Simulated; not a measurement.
# MgSe (Fm-3m): equation of state

How stiff is MgSe in PBE, and what volume does it want? The cell is scaled to several volumes.

All numbers are computed with an electronic-structure code; they aren't measurements. Logs are shortened: lines on timing, memory, paths and dates and some standing lists are left out, and cuts for length are marked.

## (1) The structure

It takes space group Fm-3m (No. 225, cubic). The conventional cell has a = 5.451 Å, b = 5.451 Å, c = 5.451 Å, α = 90.00°, β = 90.00°, γ = 90.00°. Se (site symmetry m-3m) is surrounded by 6 Mg at 2.73 Å. Around Mg (site symmetry m-3m) lie 6 Se at 2.73 Å.

## (2) Single point, PBE, 19.03 Å³/atom (volume scaled by 0.94)

Contents of input.yaml:

```yaml
crystal:
  lattice:
    - [0.0, 2.6698619393, 2.6698619393]
    - [2.6698619393, 0.0, 2.6698619393]
    - [2.6698619393, 2.6698619393, 0.0]
  atoms:
    - { symbol: Se, position: [0.5, 0.5, 0.5] }
    - { symbol: Mg, position: [0.0, 0.0, 0.0] }
hamiltonian:
  xc: pbe
  pseudopotentials: { kind: paw }
kpoints:
  mp_grid: { grid: [8, 8, 8] }
scf:
  occupations: { method: fermi_dirac, width: 0.05 }
output:
  forces: true
  stress: true
  eigenvalues: true
```

Potentials or basis: built-in PAW.

The run is started by

```bash
dft run input.yaml --threads 1 --pin off --max-ram 2560MiB --backend cpu --events-out ev --progress --plain --runs-dir out
```

Standard output:

```text
Warning: RAYON_NUM_THREADS=1 ignored (pool sized by the plan → 1); use --threads N
Engine: dft, aarch64-unknown-linux-gnu
Pseudopotentials: kind: paw
Pseudopotential: Se, paw, valence charge 16, recommended cutoff 420 eV (normal), Se.paw
Pseudopotential: Mg, paw, valence charge 10, recommended cutoff 420 eV (normal), Mg.paw
Functional definition: PBE
  parameter kappa = 0.804
  parameter beta = 0.06672455060314922
  exchange = pbe_x(kappa = kappa, mu = beta*pi^2/3)
  correlation = pbe_c(beta = beta)
Crystal: 2 atoms, lattice volume = 38.062 Å³
Basis set: ecut = 420 eV, 725 PW (Γ), exchange–correlation on 54×54×54 points (8 copies of the dense FFT grid, shifted against one another)
Bands: 17, of which v1, the nominal top of the filled ones, is band 13 counted from 1 (12 counted from 0)
Symmetry: 48 space group operations
Space group: Fm-3m (ITA 225), of the structure as read, at distance tolerance 3.4e-5 Å
k-points: 29 of 512
Non-local potential: Se, projectors of the file, l = 0: 2, l = 1: 2, l = 2: 3, l = 3: 1
Non-local potential: Mg, projectors of the file, l = 0: 3, l = 1: 2, l = 2: 1
PAW form: soft (Blöchl's): semilocal exchange-correlation on the pseudo side does not see the compensation charge
PAW one-centre angular grid: Se, 590 points (default); XC on 64 Gauss nodes
PAW one-centre angular grid: Mg, 110 points (default); XC on 64 Gauss nodes
Initial density: superposition of atomic densities (neutral atoms: chi_scale 0, normalization atom), corrected by the library's trained network
Initial wavefunctions: pseudopotential atomic-orbital guess
Functional: x = pbe(κ = 0.804, μ = 0.2195149727645171), c = pbe(β = 0.06672455060314922)
SCF iter   1: F=—  HF=-7395.290293 eV  |F-HF|=—  |Δ(HF+E_count)|=         —  Δρ=7.62e-4  dr2=2.02e-4  ethr=1.77e-3  ⟨swp⟩=5.6  Hψ=2367  notcnv=0
preconditioner: auto → none  [insulator: Δε(μ)=1.913 eV  Ē_g=11.651 eV  σ=0.050 eV  W_gap=1.00  n_scr=14 (ndim 8)  ℏωp=17.0 eV  f_vac=0.000  D(μ)=0.00/eV (n_scr^D=0)  ε∞_Penn≈3.1]
SCF iter   2: F=—  HF=-7395.289847 eV  |F-HF|=—  |Δ(HF+E_count)|=   4.46e-4  Δρ=5.05e-4  dr2=1.28e-4  ethr=7.78e-7  ⟨swp⟩=2.8  Hψ=985  notcnv=0
SCF iter   3: F=—  HF=-7395.289866 eV  |F-HF|=—  |Δ(HF+E_count)|=   1.88e-5  Δρ=3.06e-4  dr2=4.59e-5  ethr=4.92e-7  ⟨swp⟩=2.1  Hψ=813  notcnv=0
SCF iter   4: F=—  HF=-7395.289858 eV  |F-HF|=—  |Δ(HF+E_count)|=   7.71e-6  Δρ=1.34e-4  dr2=8.78e-6  ethr=1.76e-7  ⟨swp⟩=2.6  Hψ=784  notcnv=0
SCF iter   5: F=—  HF=-7395.289855 eV  |F-HF|=—  |Δ(HF+E_count)|=   3.56e-6  Δρ=2.40e-5  dr2=2.57e-7  ethr=3.38e-8  ⟨swp⟩=2.0  Hψ=600  notcnv=0
SCF iter   6: F=-7395.289855 eV  HF=-7395.289855 eV  |F-HF|=1.67e-8  |Δ(HF+E_count)|=   1.05e-7  Δρ=5.63e-6  dr2=1.79e-8  ethr=3.85e-10  ⟨swp⟩=5.2  Hψ=2102  notcnv=0
SCF 1 converged in 6 iterations: F = -7395.289855 eV  dr2 = 1.79e-8
SCF converged after 6 iterations
Free energy (F): -7395.289855 eV
Harris-Foulkes:  -7395.289855 eV  (|F-HF|=1.67e-8)
Internal energy: -7395.289855 eV  (E = F + TS)
E sigma→0 (E₀):  -7395.289855 eV
Fermi energy:    9.576871 eV
--- Per-component energies (eV) ---
  E_band       = -680.479497
  E_kinetic    = 198.688534
  E_local      = -3734.411925  (includes V_loc(G=0)·N_el)
  E_nonlocal   = -501.729649
  E_hartree    = 1651.743878
  E_xc         = -135.635211
  E_vxc        = -138.862175  (∫ρ·V_xc dr)
  E_paw        = -2202.961840  (= ΣΔE_a)
  E_vpaw       = 192.354332  (= ΣTr[D̂ρ^β])
  E_aug_tail   = -0.000606  (compensation charges beyond the density's cutoff)
  E_ewald      = -2670.983036
  E_smearing   = -0.000000  (= −TS)
  E_closure    = 0.000000  (closes the sum)
  Σ components = -7395.289855   (vs F -7395.289855, Δ=0.00e0)
--- Forces (eV/Å), atoms counted from 1 ---
  atom   1  Se     0.00000000    -0.00000000    -0.00000000
  atom   2  Mg    -0.00000000     0.00000000     0.00000000
  max |Σ_I F_I| component: 2.11e-29 eV/Å
--- Stress (GPa, compression-positive) ---
        6.853370      -0.000000      -0.000000
       -0.000000       6.853370      -0.000000
       -0.000000      -0.000000       6.853370
  P = ⅓ Tr σ = 6.8534 GPa (68.534 kbar)
--- Band table (eV; the first three rows and the last of 29) ---
  k-point 0: bands = ["-66.6552", "-37.6756", "-37.6756", "-37.6682", "-37.6682", "-37.6682", "-33.4080", "-33.4080", "-33.4080", "-4.7120", "8.5955", "8.5955", "8.5955", "11.6377", "15.9928", "15.9928", "15.9928"]
  k-point 1: bands = ["-66.6552", "-37.6756", "-37.6756", "-37.6682", "-37.6681", "-37.6681", "-33.4087", "-33.4080", "-33.4080", "-4.5634", "7.3359", "8.4801", "8.4801", "12.5701", "15.7301", "16.2550", "16.2550"]
  k-point 2: bands = ["-66.6551", "-37.6758", "-37.6758", "-37.6681", "-37.6679", "-37.6679", "-33.4104", "-33.4080", "-33.4080", "-4.1619", "5.4150", "8.2321", "8.2321", "12.9317", "15.7707", "15.7707", "16.7263"]
  k-point 28: bands = ["-66.6549", "-37.6757", "-37.6756", "-37.6679", "-37.6679", "-37.6672", "-33.4110", "-33.4110", "-33.4095", "-3.0249", "4.9975", "4.9975", "5.8581", "13.3931", "15.8259", "16.2591", "16.2591"]
```

Run time: 1.3 s. Hardware: 1 thread of Arm Neoverse V1, shared host; peak memory 0.28 GiB.

What came out:

```yaml
Free_energy: -7395.2899 eV
Pressure: 6.9 GPa
Band_gap_on_the_k_mesh: 1.93 eV, indirect (least direct gap 3.04 eV)
```

## (3) Single point, PBE, 19.44 Å³/atom (volume scaled by 0.96)

Changes to input.yaml since step 2:

```diff
@@ -2,5 +2,5 @@
   lattice:
-    - [0.0, 2.6698619393, 2.6698619393]
-    - [2.6698619393, 0.0, 2.6698619393]
-    - [2.6698619393, 2.6698619393, 0.0]
+    - [0.0, 2.6886644034, 2.6886644034]
+    - [2.6886644034, 0.0, 2.6886644034]
+    - [2.6886644034, 2.6886644034, 0.0]
   atoms:
```

Potentials or basis: built-in PAW.

The run is started by

```bash
dft run input.yaml --threads 1 --pin off --max-ram 2560MiB --backend cpu --events-out ev --progress --plain --runs-dir out
```

Run time: 1.3 s. Hardware: 1 thread of Arm Neoverse V1, shared host; peak memory 0.28 GiB.

Results (log left out):

```
Free energy            : -7395.3199 eV
Pressure               : 5.1 GPa
Band gap on the k mesh : 1.89 eV, indirect (least direct gap 2.89 eV)
```

## (4) Single point, PBE, 19.84 Å³/atom (volume scaled by 0.98)

Changes to input.yaml since step 3:

```diff
@@ -2,5 +2,5 @@
   lattice:
-    - [0.0, 2.6886644034, 2.6886644034]
-    - [2.6886644034, 0.0, 2.6886644034]
-    - [2.6886644034, 2.6886644034, 0.0]
+    - [0.0, 2.7072075025, 2.7072075025]
+    - [2.7072075025, 0.0, 2.7072075025]
+    - [2.7072075025, 2.7072075025, 0.0]
   atoms:
```

The run is started by

```bash
dft run input.yaml --threads 1 --pin off --max-ram 2560MiB --backend cpu --events-out ev --progress --plain --runs-dir out
```

Wall time 1.3 s (1 thread of Arm Neoverse V1, shared host); peak memory 0.28 GiB.

Results (log left out):

| Property | Result |
| --- | --- |
| Free energy | -7395.3415 eV |
| Pressure | 3.5 GPa |
| Band gap on the k mesh | 1.86 eV, indirect (least direct gap 2.75 eV) |

## (5) Single point, PBE, 20.25 Å³/atom

Changes to input.yaml since step 4:

```diff
@@ -2,5 +2,5 @@
   lattice:
-    - [0.0, 2.7072075025, 2.7072075025]
-    - [2.7072075025, 0.0, 2.7072075025]
-    - [2.7072075025, 2.7072075025, 0.0]
+    - [0.0, 2.7255, 2.7255]
+    - [2.7255, 0.0, 2.7255]
+    - [2.7255, 2.7255, 0.0]
   atoms:
```

The run is started by

```bash
dft run input.yaml --threads 1 --pin off --max-ram 2560MiB --backend cpu --events-out ev --progress --plain --runs-dir out
```

Wall time 1.3 s (1 thread of Arm Neoverse V1, shared host); peak memory 0.29 GiB.

The run converged. Its results:

| Property | Result |
| --- | --- |
| Free energy | -7395.3554 eV |
| Pressure | 2.0 GPa |
| Band gap on the k mesh | 1.82 eV, indirect (least direct gap 2.61 eV) |

## (6) Single point, PBE, 20.65 Å³/atom (volume scaled by 1.02)

Changes to input.yaml since step 5:

```diff
@@ -2,5 +2,5 @@
   lattice:
-    - [0.0, 2.7255, 2.7255]
-    - [2.7255, 0.0, 2.7255]
-    - [2.7255, 2.7255, 0.0]
+    - [0.0, 2.7435501949, 2.7435501949]
+    - [2.7435501949, 0.0, 2.7435501949]
+    - [2.7435501949, 2.7435501949, 0.0]
   atoms:
```

Potentials or basis: built-in PAW.

The run is started by

```bash
dft run input.yaml --threads 1 --pin off --max-ram 2560MiB --backend cpu --events-out ev --progress --plain --runs-dir out
```

Run time: 1.3 s. Hardware: 1 thread of Arm Neoverse V1, shared host; peak memory 0.29 GiB.

Results (log left out):

* Free energy: -7395.3623 eV
* Pressure: 0.7 GPa
* Band gap on the k mesh: 1.79 eV, indirect (least direct gap 2.48 eV)

## (7) Single point, PBE, 21.06 Å³/atom (volume scaled by 1.04)

Changes to input.yaml since step 6:

```diff
@@ -2,5 +2,5 @@
   lattice:
-    - [0.0, 2.7435501949, 2.7435501949]
-    - [2.7435501949, 0.0, 2.7435501949]
-    - [2.7435501949, 2.7435501949, 0.0]
+    - [0.0, 2.7613659551, 2.7613659551]
+    - [2.7613659551, 0.0, 2.7613659551]
+    - [2.7613659551, 2.7613659551, 0.0]
   atoms:
```

The run is started by

```bash
dft run input.yaml --threads 1 --pin off --max-ram 2560MiB --backend cpu --events-out ev --progress --plain --runs-dir out
```

Wall time 1.3 s (1 thread of Arm Neoverse V1, shared host); peak memory 0.29 GiB.

The run converged. Its results:

| Property | Result |
| --- | --- |
| Free energy | -7395.3629 eV |
| Pressure | -0.5 GPa |
| Band gap on the k mesh | 1.76 eV, indirect (least direct gap 2.35 eV) |

## (8) Single point, PBE, 21.46 Å³/atom (volume scaled by 1.06)

Changes to input.yaml since step 7:

```diff
@@ -2,5 +2,5 @@
   lattice:
-    - [0.0, 2.7613659551, 2.7613659551]
-    - [2.7613659551, 0.0, 2.7613659551]
-    - [2.7613659551, 2.7613659551, 0.0]
+    - [0.0, 2.7789547475, 2.7789547475]
+    - [2.7789547475, 0.0, 2.7789547475]
+    - [2.7789547475, 2.7789547475, 0.0]
   atoms:
```

The run is started by

```bash
dft run input.yaml --threads 1 --pin off --max-ram 2560MiB --backend cpu --events-out ev --progress --plain --runs-dir out
```

It took 1.3 s on 1 thread of Arm Neoverse V1, shared host; peak memory 0.29 GiB.

It converged, with:

```yaml
Free_energy: -7395.3577 eV
Pressure: -1.5 GPa
Band_gap_on_the_k_mesh: 1.73 eV, indirect (least direct gap 2.23 eV)
```

## (9) Equation of state, PBE

Potentials or basis: built-in PAW.

No new run: the results of the series are fitted here.

What came out:

* Equilibrium volume: 20.89 Å³/atom
* Bulk modulus: 61 GPa
* Pressure derivative of the bulk modulus: 4.1

Energy against volume, from the lowest point:
```tsv
volume (Å³/atom)	energy (meV/atom)
19.031	36.50
19.436	21.46
19.841	10.67
20.246	3.74
20.651	0.29
21.056	0.00
21.461	2.56
```

PBE usually gives volumes a little too large and moduli too small. Zero-point motion and thermal expansion aren't in these numbers.
